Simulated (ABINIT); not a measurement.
# TiPt (Pm-3m) in ABINIT: equation of state

How stiff is TiPt in PBE, and what volume does it want? The cell is scaled to several volumes.

Everything below comes from runs of ABINIT 10.8.3 (patched build). Logs are shortened: lines on timing, memory, paths and dates and some standing lists are left out, and cuts for length are marked. The log counts tension as positive stress, the text compression.

## Step 1: Starting point

Symmetry: Pm-3m, No. 221, cubic system. The conventional cell has a = 3.192 Å, b = 3.192 Å, c = 3.192 Å, α = 90.00°, β = 90.00°, γ = 90.00°. Around Pt (site symmetry m-3m) lie 8 Ti at 2.76 Å. Ti (site symmetry m-3m) has 8 Pt at 2.76 Å as nearest neighbours.

## Step 2: Equation of state, PBE

File run.abi:

```
ndtset 7
getwfk -1
scalecart1 3*0.9795861087
scalecart2 3*0.9864848297
scalecart3 3*0.9932883884
scalecart4 3*1.0000000000
scalecart5 3*1.0066227096
scalecart6 3*1.0131594038
scalecart7 3*1.0196128224

pp_dirpath "./"
pseudos "Pt.GGA_PBE-JTH.xml, Ti.GGA_PBE-JTH.xml"

acell 3*1.0 Angstrom
rprim
     3.1920000000     0.0000000000     0.0000000000
     0.0000000000     3.1920000000     0.0000000000
     0.0000000000     0.0000000000     3.1920000000
ntypat 2
znucl 78 22
natom 2
typat 1 2
xred
     0.0000000000     0.0000000000     0.0000000000
     0.5000000000     0.5000000000     0.5000000000

ecut 16.0
pawecutdg 32.0

kptopt 1
ngkpt 8 8 8
nshiftk 1
shiftk 0.0 0.0 0.0

ixc 11

nband 15
occopt 3
tsmear 0.05 eV

nstep 100
tolvrs 1.0e-9

iomode 3
prtwf 1
prtden 0
prteig 0
prtebands 0
enunit 1
```

Potentials or basis: JTH PAW PBE v2.0.

On the command line:

```bash
> abinit run.abi > log 2>&1
```

run.abo:

```text
.Version 10.8.3 of ABINIT
 DATASET    1 : space group Pm -3 m (#221); Bravais cP (primitive cubic)
================================================================================
 Values of the parameters that define the memory need for DATASET  1.
     intxc =       0    ionmov =       0      iscf =      17    lmnmax =      18
     lnmax =       6     mgfft =      24  mpssoang =       3    mqgrid =    3001
     natom =       2  nloc_mem =       2    nspden =       1   nspinor =       1
    nsppol =       1      nsym =      48    n1xccc =       1    ntypat =       2
    occopt =       3   xclevel =       2
       mpw =         651          nfft =       13824          nkpt =          35
 PAW method is used; the additional fine FFT grid is defined by:
   mgfftf=        32    nfftf =     32768
================================================================================
================================================================================
[... 71 lines left out ...]
 DATASET    7 : space group Pm -3 m (#221); Bravais cP (primitive cubic)
================================================================================
 Values of the parameters that define the memory need for DATASET  7.
     intxc =       0    ionmov =       0      iscf =      17    lmnmax =      18
     lnmax =       6     mgfft =      24  mpssoang =       3    mqgrid =    3001
     natom =       2  nloc_mem =       2    nspden =       1   nspinor =       1
    nsppol =       1      nsym =      48    n1xccc =       1    ntypat =       2
    occopt =       3   xclevel =       2
       mpw =         731          nfft =       13824          nkpt =          35
 PAW method is used; the additional fine FFT grid is defined by:
   mgfftf=        32    nfftf =     32768
================================================================================
================================================================================

--------------------------------------------------------------------------------
------------- Echo of variables that govern the present computation ------------
--------------------------------------------------------------------------------
 -outvars: echo values of preprocessed input variables --------
            acell      1.8897261259E+00  1.8897261259E+00  1.8897261259E+00 Bohr
              amu      1.95080000E+02  4.78800000E+01
             ecut      1.60000000E+01 Hartree
           enunit           1
           getwfk          -1
              ixc          11
           jdtset        1    2    3    4    5    6    7
         kptrlatt        8    0    0      0    8    0      0    0    8
          kptrlen1     4.72709527E+01
          kptrlen2     4.76038577E+01
          kptrlen3     4.79321705E+01
          kptrlen4     4.82560464E+01
          kptrlen5     4.85756321E+01
          kptrlen6     4.88910672E+01
          kptrlen7     4.92024836E+01
            natom           2
            nband          15
           ndtset           7
            ngfft          24      24      24
          ngfftdg          32      32      32
             nkpt          35
            nstep         100
             nsym          48
           ntypat           2
           occopt           3
        pawecutdg      3.20000000E+01 Hartree
         pawxcdev           0
           prtden           0
        prtebands           0
           prteig           0
            rprim1     3.1268388590E+00  0.0000000000E+00  0.0000000000E+00
                       0.0000000000E+00  3.1268388590E+00  0.0000000000E+00
                       0.0000000000E+00  0.0000000000E+00  3.1268388590E+00
            rprim2     3.1488595764E+00  0.0000000000E+00  0.0000000000E+00
                       0.0000000000E+00  3.1488595764E+00  0.0000000000E+00
                       0.0000000000E+00  0.0000000000E+00  3.1488595764E+00
            rprim3     3.1705765358E+00  0.0000000000E+00  0.0000000000E+00
                       0.0000000000E+00  3.1705765358E+00  0.0000000000E+00
                       0.0000000000E+00  0.0000000000E+00  3.1705765358E+00
            rprim4     3.1920000000E+00  0.0000000000E+00  0.0000000000E+00
                       0.0000000000E+00  3.1920000000E+00  0.0000000000E+00
                       0.0000000000E+00  0.0000000000E+00  3.1920000000E+00
            rprim5     3.2131396890E+00  0.0000000000E+00  0.0000000000E+00
                       0.0000000000E+00  3.2131396890E+00  0.0000000000E+00
                       0.0000000000E+00  0.0000000000E+00  3.2131396890E+00
            rprim6     3.2340048169E+00  0.0000000000E+00  0.0000000000E+00
                       0.0000000000E+00  3.2340048169E+00  0.0000000000E+00
                       0.0000000000E+00  0.0000000000E+00  3.2340048169E+00
            rprim7     3.2546041291E+00  0.0000000000E+00  0.0000000000E+00
                       0.0000000000E+00  3.2546041291E+00  0.0000000000E+00
                       0.0000000000E+00  0.0000000000E+00  3.2546041291E+00
          spgroup         221
           tolvrs      1.00000000E-09
           tsmear      1.83746611E-03 Hartree
            typat      1  2
           useylm           1
           xangst1     0.0000000000E+00  0.0000000000E+00  0.0000000000E+00
                       1.5634194295E+00  1.5634194295E+00  1.5634194295E+00
           xangst2     0.0000000000E+00  0.0000000000E+00  0.0000000000E+00
                       1.5744297882E+00  1.5744297882E+00  1.5744297882E+00
           xangst3     0.0000000000E+00  0.0000000000E+00  0.0000000000E+00
                       1.5852882679E+00  1.5852882679E+00  1.5852882679E+00
           xangst4     0.0000000000E+00  0.0000000000E+00  0.0000000000E+00
                       1.5960000000E+00  1.5960000000E+00  1.5960000000E+00
           xangst5     0.0000000000E+00  0.0000000000E+00  0.0000000000E+00
                       1.6065698445E+00  1.6065698445E+00  1.6065698445E+00
           xangst6     0.0000000000E+00  0.0000000000E+00  0.0000000000E+00
                       1.6170024085E+00  1.6170024085E+00  1.6170024085E+00
           xangst7     0.0000000000E+00  0.0000000000E+00  0.0000000000E+00
                       1.6273020646E+00  1.6273020646E+00  1.6273020646E+00
            xcart1     0.0000000000E+00  0.0000000000E+00  0.0000000000E+00
                       2.9544345417E+00  2.9544345417E+00  2.9544345417E+00
            xcart2     0.0000000000E+00  0.0000000000E+00  0.0000000000E+00
                       2.9752411042E+00  2.9752411042E+00  2.9752411042E+00
            xcart3     0.0000000000E+00  0.0000000000E+00  0.0000000000E+00
                       2.9957606569E+00  2.9957606569E+00  2.9957606569E+00
            xcart4     0.0000000000E+00  0.0000000000E+00  0.0000000000E+00
                       3.0160028969E+00  3.0160028969E+00  3.0160028969E+00
            xcart5     0.0000000000E+00  0.0000000000E+00  0.0000000000E+00
                       3.0359770083E+00  3.0359770083E+00  3.0359770083E+00
            xcart6     0.0000000000E+00  0.0000000000E+00  0.0000000000E+00
                       3.0556916969E+00  3.0556916969E+00  3.0556916969E+00
            xcart7     0.0000000000E+00  0.0000000000E+00  0.0000000000E+00
                       3.0751552261E+00  3.0751552261E+00  3.0751552261E+00
             xred      0.0000000000E+00  0.0000000000E+00  0.0000000000E+00
                       5.0000000000E-01  5.0000000000E-01  5.0000000000E-01
            znucl       78.00000   22.00000

================================================================================

 chkinp: Checking input parameters for consistency, jdtset=   1.

 chkinp: Checking input parameters for consistency, jdtset=   2.
[... 46 lines left out ...]
 getcut: wavevector=  0.0000  0.0000  0.0000  ngfft=  32  32  32
         ecut(hartree)=     32.000   => boxcut(ratio)=   2.12670

--- Pseudopotential description ------------------------------------------------
- pspini: atom type   1  psp file is ./Pt.GGA_PBE-JTH.xml
 Pseudopotential format is: paw10
 basis_size (lnmax)=  6 (lmn_size= 18), orbitals=   0   0   1   1   2   2
 Spheres core radius: rc_sph= 2.51621648
 Shapefunction is SIN type: shapef(r)=[sin(pi*r/rshp)/(pi*r/rshp)]**2
 Radius for shape functions =  2.25451594
 Compensation charge density is not taken into account in XC energy/potential

- pspini: atom type   2  psp file is ./Ti.GGA_PBE-JTH.xml
 Pseudopotential format is: paw10
 basis_size (lnmax)=  6 (lmn_size= 18), orbitals=   0   0   1   1   2   2
 Spheres core radius: rc_sph= 2.30802695
 Shapefunction is BESSEL type: shapef(r,l)=aa(1,l)*jl(q(1,l)*r)+aa(2,l)*jl(q(2,l)*r)
 Radius for shape functions =  2.01037111
 Compensation charge density is not taken into account in XC energy/potential

   1.26254079E+03                                ecore*ucvol(ha*bohr**3)
--------------------------------------------------------------------------------

[... 1342 lines left out ...]
-Cartesian components of stress tensor (GPa)         [Pressure= -1.0698E+01 GPa]
- sigma(1 1)=  1.06981303E+01  sigma(3 2)=  0.00000000E+00
- sigma(2 2)=  1.06981303E+01  sigma(3 1)=  0.00000000E+00
- sigma(3 3)=  1.06981303E+01  sigma(2 1)=  0.00000000E+00

== END DATASET(S) ==============================================================
================================================================================

 -outvars: echo values of variables after computation  --------
            acell      1.8897261259E+00  1.8897261259E+00  1.8897261259E+00 Bohr
           etotal1    -8.5727958536E+01
           etotal2    -8.5729192887E+01
           etotal3    -8.5729775374E+01
           etotal4    -8.5729778977E+01
           etotal5    -8.5729264069E+01
           etotal6    -8.5728283771E+01
           etotal7    -8.5726887626E+01
            fcart1    -0.0000000000E+00 -0.0000000000E+00 -0.0000000000E+00
                      -0.0000000000E+00 -0.0000000000E+00 -0.0000000000E+00
            fcart2    -0.0000000000E+00 -0.0000000000E+00 -0.0000000000E+00
                      -0.0000000000E+00 -0.0000000000E+00 -0.0000000000E+00
            fcart3    -0.0000000000E+00 -0.0000000000E+00 -0.0000000000E+00
                      -0.0000000000E+00 -0.0000000000E+00 -0.0000000000E+00
            fcart4    -0.0000000000E+00 -0.0000000000E+00 -0.0000000000E+00
                      -0.0000000000E+00 -0.0000000000E+00 -0.0000000000E+00
            fcart5    -0.0000000000E+00 -0.0000000000E+00 -0.0000000000E+00
                      -0.0000000000E+00 -0.0000000000E+00 -0.0000000000E+00
[... 38 lines left out ...]
                       0.0000000000E+00  0.0000000000E+00  0.0000000000E+00
           xangst1     0.0000000000E+00  0.0000000000E+00  0.0000000000E+00
                       1.5634194295E+00  1.5634194295E+00  1.5634194295E+00
           xangst2     0.0000000000E+00  0.0000000000E+00  0.0000000000E+00
                       1.5744297882E+00  1.5744297882E+00  1.5744297882E+00
           xangst3     0.0000000000E+00  0.0000000000E+00  0.0000000000E+00
                       1.5852882679E+00  1.5852882679E+00  1.5852882679E+00
           xangst4     0.0000000000E+00  0.0000000000E+00  0.0000000000E+00
                       1.5960000000E+00  1.5960000000E+00  1.5960000000E+00
           xangst5     0.0000000000E+00  0.0000000000E+00  0.0000000000E+00
                       1.6065698445E+00  1.6065698445E+00  1.6065698445E+00
           xangst6     0.0000000000E+00  0.0000000000E+00  0.0000000000E+00
                       1.6170024085E+00  1.6170024085E+00  1.6170024085E+00
           xangst7     0.0000000000E+00  0.0000000000E+00  0.0000000000E+00
                       1.6273020646E+00  1.6273020646E+00  1.6273020646E+00
             xred      0.0000000000E+00  0.0000000000E+00  0.0000000000E+00
                       5.0000000000E-01  5.0000000000E-01  5.0000000000E-01
 Calculation completed.
```

Run time: 1.8 min. Hardware: 1 thread of Intel Xeon 6975P-C (Granite Rapids), shared host; peak memory 0.14 GiB.

Results:

* Equilibrium volume: 16.10 Å³/atom
* Bulk modulus: 182 GPa
* Pressure derivative of the bulk modulus: 4.5

Energy against volume, from the lowest point:
| volume (Å³/atom) | energy (meV/atom) |
| --- | --- |
| 15.286 | 24.77 |
| 15.611 | 7.97 |
| 15.936 | 0.05 |
| 16.261 | 0.00 |
| 16.587 | 7.01 |
| 16.912 | 20.34 |
| 17.237 | 39.34 |

Caveat: pressures at fixed basis lie under the slope of the energies.
